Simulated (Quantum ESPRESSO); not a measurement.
# HgS (F-43m) in Quantum ESPRESSO: further runs

The runs below take HgS through band structure, single point, equation of state, with PW86PBE.

Program: Quantum ESPRESSO 7.5. These are calculated values, not measurements. Logs are shortened: lines on timing, memory, paths and dates and some standing lists are left out, and cuts for length are marked.

### 1 The crystal as given

The structure is cubic, space group F-43m (No. 216). Conventional cell: a = 5.852 Å, b = 5.852 Å, c = 5.852 Å, α = 90.00°, β = 90.00°, γ = 90.00°. Hg (site symmetry -43m) has 4 S at 2.53 Å as nearest neighbours. Around S (site symmetry -43m) lie 4 Hg at 2.53 Å.

Measurements of this composition are mostly on another form, of space group No. 152.

### 2 Band structure, PW86PBE

File pw.in:

```
&CONTROL
  calculation = 'scf'
  prefix = 'pwscf'
  outdir = './tmp'
  pseudo_dir = './pseudo'
  tprnfor = .true.
  tstress = .true.
  disk_io = 'low'
/
&SYSTEM
  ibrav = 0
  nat = 2
  ntyp = 2
  ecutwfc = 66
  nbnd = 20
  input_dft = 'pw86pbe'
  occupations = 'smearing'
  smearing = 'fd'
  degauss = 0.00367493
/
&ELECTRONS
  conv_thr = 4d-10
  electron_maxstep = 120
  mixing_beta = 0.5
/
ATOMIC_SPECIES
Hg   200.5920 Hg.upf
S     32.0600 S.upf
CELL_PARAMETERS angstrom
   0.0000000000    2.9258500000    2.9258500000
   2.9258500000    0.0000000000    2.9258500000
   2.9258500000    2.9258500000    0.0000000000
ATOMIC_POSITIONS crystal
Hg     0.0000000000    0.0000000000    0.0000000000
S      0.7500000000    0.7500000000    0.7500000000
K_POINTS automatic
8 8 8 0 0 0
```

File bands.in:

```
&CONTROL
  calculation = 'bands'
  prefix = 'pwscf'
  outdir = './tmp'
  pseudo_dir = './pseudo'
  disk_io = 'low'
  verbosity = 'high'
/
&SYSTEM
  ibrav = 0
  nat = 2
  ntyp = 2
  ecutwfc = 66
  nbnd = 20
  input_dft = 'pw86pbe'
  occupations = 'smearing'
  smearing = 'fd'
  degauss = 0.00367493
/
&ELECTRONS
  conv_thr = 1d-08
  electron_maxstep = 120
  mixing_beta = 0.5
  diago_full_acc = .true.
/
ATOMIC_SPECIES
Hg   200.5920 Hg.upf
S     32.0600 S.upf
CELL_PARAMETERS angstrom
   0.0000000000    2.9258500000    2.9258500000
   2.9258500000    0.0000000000    2.9258500000
   2.9258500000    2.9258500000    0.0000000000
ATOMIC_POSITIONS crystal
Hg     0.0000000000    0.0000000000    0.0000000000
S      0.7500000000    0.7500000000    0.7500000000
K_POINTS crystal
60
 0.0000000000  0.0000000000  0.0000000000 1
 0.0625000000  0.0000000000  0.0625000000 1
 0.1250000000  0.0000000000  0.1250000000 1
 0.1875000000  0.0000000000  0.1875000000 1
 0.2500000000  0.0000000000  0.2500000000 1
 0.3125000000  0.0000000000  0.3125000000 1
 0.3750000000  0.0000000000  0.3750000000 1
 0.4375000000  0.0000000000  0.4375000000 1
 0.5000000000  0.0000000000  0.5000000000 1
 0.5000000000  0.0625000000  0.5625000000 1
 0.5000000000  0.1250000000  0.6250000000 1
 0.5000000000  0.1875000000  0.6875000000 1
 0.5000000000  0.2500000000  0.7500000000 1
 0.4375000000  0.3125000000  0.7500000000 1
 0.3750000000  0.3750000000  0.7500000000 1
 0.3375000000  0.3375000000  0.6750000000 1
 0.3000000000  0.3000000000  0.6000000000 1
 0.2625000000  0.2625000000  0.5250000000 1
 0.2250000000  0.2250000000  0.4500000000 1
 0.1875000000  0.1875000000  0.3750000000 1
 0.1500000000  0.1500000000  0.3000000000 1
 0.1125000000  0.1125000000  0.2250000000 1
 0.0750000000  0.0750000000  0.1500000000 1
 0.0375000000  0.0375000000  0.0750000000 1
 0.0000000000  0.0000000000  0.0000000000 1
 0.0625000000  0.0625000000  0.0625000000 1
 0.1250000000  0.1250000000  0.1250000000 1
 0.1875000000  0.1875000000  0.1875000000 1
 0.2500000000  0.2500000000  0.2500000000 1
 0.3125000000  0.3125000000  0.3125000000 1
 0.3750000000  0.3750000000  0.3750000000 1
 0.4375000000  0.4375000000  0.4375000000 1
 0.5000000000  0.5000000000  0.5000000000 1
 0.5250000000  0.4500000000  0.5250000000 1
 0.5500000000  0.4000000000  0.5500000000 1
 0.5750000000  0.3500000000  0.5750000000 1
 0.6000000000  0.3000000000  0.6000000000 1
 0.6250000000  0.2500000000  0.6250000000 1
 0.5833333333  0.2500000000  0.6666666667 1
 0.5416666667  0.2500000000  0.7083333333 1
 0.5000000000  0.2500000000  0.7500000000 1
 0.5000000000  0.2857142857  0.7142857143 1
 0.5000000000  0.3214285714  0.6785714286 1
 0.5000000000  0.3571428571  0.6428571429 1
 0.5000000000  0.3928571429  0.6071428571 1
 0.5000000000  0.4285714286  0.5714285714 1
 0.5000000000  0.4642857143  0.5357142857 1
 0.5000000000  0.5000000000  0.5000000000 1
 0.4821428571  0.4821428571  0.5357142857 1
 0.4642857143  0.4642857143  0.5714285714 1
 0.4464285714  0.4464285714  0.6071428571 1
 0.4285714286  0.4285714286  0.6428571429 1
 0.4107142857  0.4107142857  0.6785714286 1
 0.3928571429  0.3928571429  0.7142857143 1
 0.3750000000  0.3750000000  0.7500000000 1
 0.6250000000  0.2500000000  0.6250000000 1
 0.5937500000  0.1875000000  0.5937500000 1
 0.5625000000  0.1250000000  0.5625000000 1
 0.5312500000  0.0625000000  0.5312500000 1
 0.5000000000  0.0000000000  0.5000000000 1
```

Potentials or basis: PseudoDojo 0.4.1 SR PBE standard.

On the command line:

```console
$ OMP_NUM_THREADS=1 pw.x -in pw.in > pw.out
$ OMP_NUM_THREADS=1 pw.x -in bands.in > bands.out
```

pw.out:

```text
This program is part of the open-source Quantum ESPRESSO suite
     for quantum simulation of materials; please cite
         "P. Giannozzi et al., J. Phys.:Condens. Matter 21 395502 (2009);
         "P. Giannozzi et al., J. Phys.:Condens. Matter 29 465901 (2017);
         "P. Giannozzi et al., J. Chem. Phys. 152 154105 (2020);
     in publications or presentations arising from this work. More details at

     IMPORTANT: XC functional enforced from input :
     Exchange-correlation= PW86PBE
                           (   1   4  21   4   0   0   0)
     Any further DFT definition will be discarded
     Please, verify this is what you really want

     Message from routine setup:
     using ibrav=0 with symmetry is DISCOURAGED, use correct ibrav instead

     G-vector sticks info
     --------------------
     sticks:   dense  smooth     PW     G-vecs:    dense   smooth      PW
     Sum        1111    1111    313                24357    24357    3839

     Using Slab Decomposition

     bravais-lattice index     =            0
     lattice parameter (alat)  =       7.8193  a.u.
     unit-cell volume          =     338.0514 (a.u.)^3
     number of atoms/cell      =            2
     number of atomic types    =            2
     number of electrons       =        26.00
     number of Kohn-Sham states=           20
     kinetic-energy cutoff     =      66.0000  Ry
     charge density cutoff     =     264.0000  Ry
     scf convergence threshold =      4.0E-10
     mixing beta               =       0.5000
     number of iterations used =            8  plain     mixing
     Exchange-correlation= PW86PBE
                           (   1   4  21   4   0   0   0)

     celldm(1)=   7.819265  celldm(2)=   0.000000  celldm(3)=   0.000000
     celldm(4)=   0.000000  celldm(5)=   0.000000  celldm(6)=   0.000000

     crystal axes: (cart. coord. in units of alat)
               a(1) = (   0.000000   0.707107   0.707107 )
               a(2) = (   0.707107   0.000000   0.707107 )
               a(3) = (   0.707107   0.707107   0.000000 )

     reciprocal axes: (cart. coord. in units 2 pi/alat)
               b(1) = ( -0.707107  0.707107  0.707107 )
               b(2) = (  0.707107 -0.707107  0.707107 )
               b(3) = (  0.707107  0.707107 -0.707107 )

     PseudoPot. # 1 for Hg read from file:
     Hg.upf
     Pseudo is Norm-conserving + core correction, Zval = 20.0
     Generated using ONCVPSP code by D. R. Hamann
     Using radial grid of 1262 points,  7 beta functions with:
                l(1) =   0
                l(2) =   0
                l(3) =   1
                l(4) =   1
                l(5) =   2
                l(6) =   2
                l(7) =   3

     PseudoPot. # 2 for S  read from file:
     S.upf
     Pseudo is Norm-conserving + core correction, Zval =  6.0
     Generated using ONCVPSP code by D. R. Hamann
     Using radial grid of 1146 points,  6 beta functions with:
                l(1) =   0
                l(2) =   0
                l(3) =   1
                l(4) =   1
                l(5) =   2
                l(6) =   2

     atomic species   valence    mass     pseudopotential
     Hg               20.00   200.59200     Hg( 1.00)
     S                 6.00    32.06000     S ( 1.00)

     24 Sym. Ops. (no inversion) found

   Cartesian axes

     site n.     atom                  positions (alat units)
         1        Hg     tau(   1) = (   0.0000000   0.0000000   0.0000000  )
         2        S      tau(   2) = (   1.0606602   1.0606602   1.0606602  )

     number of k points=    29  Fermi-Dirac smearing, width (Ry)=  0.0037
                       cart. coord. in units 2pi/alat
        k(    1) = (   0.0000000   0.0000000   0.0000000), wk =   0.0039062
        k(    2) = (   0.0883883   0.0883883  -0.0883883), wk =   0.0312500
        k(    3) = (   0.1767767   0.1767767  -0.1767767), wk =   0.0312500
        k(    4) = (   0.2651650   0.2651650  -0.2651650), wk =   0.0312500
        k(    5) = (  -0.3535534  -0.3535534   0.3535534), wk =   0.0156250
[... 51 lines left out ...]
     2.2326   2.3892   5.6532   7.2074   7.2074  10.8598  12.5026  16.0201
    16.0201  16.8381  19.8363  22.1679

          k = 0.4419 0.0884-0.0884 (  3058 PWs)   bands (ev):

  -106.0168 -54.3689 -54.3685 -54.3685  -4.3349   1.4982   1.7724   1.8071
     2.3062   2.4156   4.7722   6.6975   6.8499  11.3178  12.5706  15.7291
    16.4938  17.6663  19.9930  22.1768
[... 7 lines left out ...]
          k =-0.0884-0.4419 0.4419 (  3073 PWs)   bands (ev):

  -106.0168 -54.3690 -54.3687 -54.3685  -4.2021   1.6481   1.7759   2.2305
     2.3421   2.6451   3.5161   5.8323   7.0341  11.5095  13.8020  15.6066
    16.0713  18.5454  19.5416  21.4290

          k = 0.0000-0.3536 0.3536 (  3054 PWs)   bands (ev):

  -106.0168 -54.3689 -54.3687 -54.3684  -4.3066   1.6388   1.6779   1.9769
     2.2851   2.4318   4.3191   6.0787   7.4807  11.2506  14.2264  14.6093
    15.6519  18.6548  20.2628  21.0831

          k = 0.5303-0.0000 0.0000 (  3058 PWs)   bands (ev):

  -106.0168 -54.3690 -54.3686 -54.3686  -4.2307   1.4844   1.9115   1.9115
     2.3746   2.4458   4.4064   6.4284   6.4284  11.5670  11.9380  16.5783
    17.5263  17.5263  19.7700  22.7107

          k =-0.0884-0.6187 0.6187 (  3065 PWs)   bands (ev):

  -106.0168 -54.3691 -54.3687 -54.3686  -4.1482   1.5610   1.9682   1.9953
     2.4434   2.6693   3.7701   5.9818   6.3050  11.7076  12.2706  16.4827
    17.6532  18.2178  20.2405  21.4495

          k = 0.0000-0.5303 0.5303 (  3080 PWs)   bands (ev):

  -106.0168 -54.3690 -54.3688 -54.3686  -4.1371   1.6399   1.9149   2.1082
     2.3881   2.9402   3.3643   5.5621   6.5552  11.7685  13.1114  16.4760
    16.9341  17.5653  20.0691  21.7913

          k =-0.7071 0.0000 0.0000 (  3026 PWs)   bands (ev):

  -106.0168 -54.3691 -54.3686 -54.3686  -4.1202   1.5171   2.0323   2.0323
     2.4695   2.7262   3.6177   6.1076   6.1076  11.6668  11.8254  16.8518
    18.6461  18.6461  19.7422  21.2406

          k = 0.3536 0.1768 0.0000 (  3056 PWs)   bands (ev):

  -106.0168 -54.3688 -54.3685 -54.3684  -4.4379   1.5089   1.6464   1.7154
     2.2685   2.3921   5.1404   6.7924   7.5097  10.9290  13.2199  15.0279
    15.8903  17.8604  19.9924  21.5062

          k =-0.2652-0.4419 0.6187 (  3058 PWs)   bands (ev):

  -106.0168 -54.3690 -54.3686 -54.3685  -4.2793   1.6305   1.7031   1.9955
     2.3534   2.4510   4.1009   6.2746   7.1500  11.3285  13.8169  14.7282
    16.2830  18.4357  20.6038  20.9169
[... 13 lines left out ...]
          k =-0.0884-0.4419 0.6187 (  3071 PWs)   bands (ev):

  -106.0168 -54.3690 -54.3688 -54.3686  -4.1486   1.6819   1.8536   2.1245
     2.3457   2.8568   3.4910   5.6961   6.4335  11.9667  13.3648  15.4026
    16.8962  18.2282  20.5310  21.1707

          k = 0.0000-0.3536 0.5303 (  3074 PWs)   bands (ev):

  -106.0168 -54.3689 -54.3688 -54.3685  -4.1758   1.7004   1.7861   2.1977
     2.3020   2.6842   3.6608   5.6362   6.7234  11.8946  13.8429  14.8040
    16.9139  18.1207  19.9013  21.7798

          k =-0.7071 0.1768-0.0000 (  3062 PWs)   bands (ev):

  -106.0168 -54.3691 -54.3687 -54.3686  -4.1210   1.6174   1.9497   2.0594
     2.4112   2.9052   3.4681   5.8595   6.1126  11.9520  12.5099  16.5525
    16.8684  18.8252  20.5920  21.1555

          k =-0.7071 0.3536 0.0000 (  3052 PWs)   bands (ev):

  -106.0168 -54.3689 -54.3688 -54.3686  -4.1218   1.7322   1.8880   2.1758
     2.2503   3.0779   3.3210   5.6126   6.1166  12.2649  13.6947  15.1712
    16.2423  19.0136  21.0095  21.2314

     the Fermi energy is     8.4955 ev

!    total energy              =    -355.38261353 Ry
     estimated scf accuracy    <          1.8E-10 Ry
     smearing contrib. (-TS)   =      -0.00004564 Ry
     internal energy E=F+TS    =    -355.38256789 Ry

     The total energy is F=E-TS. E is the sum of the following terms:
     one-electron contribution =    -201.53457342 Ry
     hartree contribution      =     105.98540765 Ry
     xc contribution           =     -61.65627916 Ry
     ewald contribution        =    -198.17712296 Ry

     convergence has been achieved in   8 iterations

     Forces acting on atoms (cartesian axes, Ry/au):

     atom    1 type  1   force =    -0.00000000    0.00000000    0.00000000
     atom    2 type  2   force =     0.00000000   -0.00000000   -0.00000000

     Total force =     0.000000     Total SCF correction =     0.000000

     Computing stress (Cartesian axis) and pressure

          total   stress  (Ry/bohr**3)                   (kbar)     P=       68.37
   0.00046474  -0.00000000  -0.00000000           68.37       -0.00       -0.00
  -0.00000000   0.00046474  -0.00000000           -0.00       68.37       -0.00
  -0.00000000  -0.00000000   0.00046474           -0.00       -0.00       68.37

=------------------------------------------------------------------------------=
   JOB DONE.
=------------------------------------------------------------------------------=
```

Wall time 53 s (1 thread of AMD EPYC 7B13 (Zen 3), shared host); peak memory 0.1 GiB.

What came out:

| Property | Result |
| --- | --- |
| Free energy | -4835.2268 eV |
| Pressure | 6.8 GPa |
| Band gap on the k mesh | none (metal or under the smearing width) |

Levels at the corners of the path, in eV from the Fermi level:
| point | band 9 | band 10 | band 11 | band 12 | band 13 | band 14 | band 15 | band 16 | band 17 | band 18 |
| --- | --- | --- | --- | --- | --- | --- | --- | --- | --- | --- |
| Γ | -6.18 | -6.18 | -0.54 | -0.06 | -0.06 | -0.06 | 5.95 | 5.95 | 5.95 | 9.85 |
| X | -6.03 | -5.77 | -4.88 | -2.39 | -2.39 | 3.17 | 3.33 | 8.36 | 10.15 | 10.15 |
| W | -6.25 | -5.42 | -5.17 | -2.88 | -2.38 | 3.77 | 5.20 | 6.68 | 7.75 | 10.52 |
| K | -6.11 | -5.56 | -5.13 | -2.93 | -1.94 | 3.27 | 4.62 | 7.98 | 8.44 | 9.07 |
| Γ | -6.18 | -6.18 | -0.54 | -0.06 | -0.06 | -0.06 | 5.95 | 5.95 | 5.95 | 9.85 |
| L | -6.11 | -5.78 | -5.56 | -1.03 | -1.03 | 1.54 | 6.68 | 6.68 | 6.78 | 10.02 |
| U | -6.11 | -5.56 | -5.13 | -2.93 | -1.94 | 3.27 | 4.62 | 7.98 | 8.44 | 9.07 |
| W | -6.25 | -5.42 | -5.17 | -2.88 | -2.38 | 3.77 | 5.20 | 6.68 | 7.75 | 10.52 |
| L | -6.11 | -5.78 | -5.56 | -1.03 | -1.03 | 1.54 | 6.68 | 6.68 | 6.78 | 10.02 |
| K | -6.11 | -5.56 | -5.13 | -2.93 | -1.94 | 3.27 | 4.62 | 7.98 | 8.44 | 9.07 |
| U | -6.11 | -5.56 | -5.13 | -2.93 | -1.94 | 3.27 | 4.62 | 7.98 | 8.44 | 9.07 |
| X | -6.03 | -5.77 | -4.88 | -2.39 | -2.39 | 3.17 | 3.33 | 8.36 | 10.15 | 10.15 |

Caveat: the potentials were made for another functional, which shifts forces and pressure; spin-orbit coupling is left out, which moves the levels of the heavy elements.

### 3 Single point, PW86PBE, 23.54 Å³/atom

Changes to pw.in since step 2:

```diff
@@ -7,3 +7,3 @@
   tstress = .true.
-  disk_io = 'low'
+  disk_io = 'nowf'
 /
@@ -29,5 +29,5 @@
 CELL_PARAMETERS angstrom
-   0.0000000000    2.9258500000    2.9258500000
-   2.9258500000    0.0000000000    2.9258500000
-   2.9258500000    2.9258500000    0.0000000000
+   0.0000000000    2.8661220162    2.8661220162
+   2.8661220162    0.0000000000    2.8661220162
+   2.8661220162    2.8661220162    0.0000000000
 ATOMIC_POSITIONS crystal
```

Potentials or basis: PseudoDojo 0.4.1 SR PBE standard.

On the command line:

```console
$ OMP_NUM_THREADS=1 pw.x -in pw.in > pw.out
```

It took 17 s on 1 thread of AMD EPYC 7B13 (Zen 3), shared host; peak memory 0.09 GiB.

The run converged. Its results:

```
Free energy            : -4835.0497 eV
Pressure               : 12.3 GPa
Band gap on the k mesh : none (metal or under the smearing width)
```

Caveat: the potentials were made for another functional, which shifts forces and pressure.

[end of part 1 of 2]
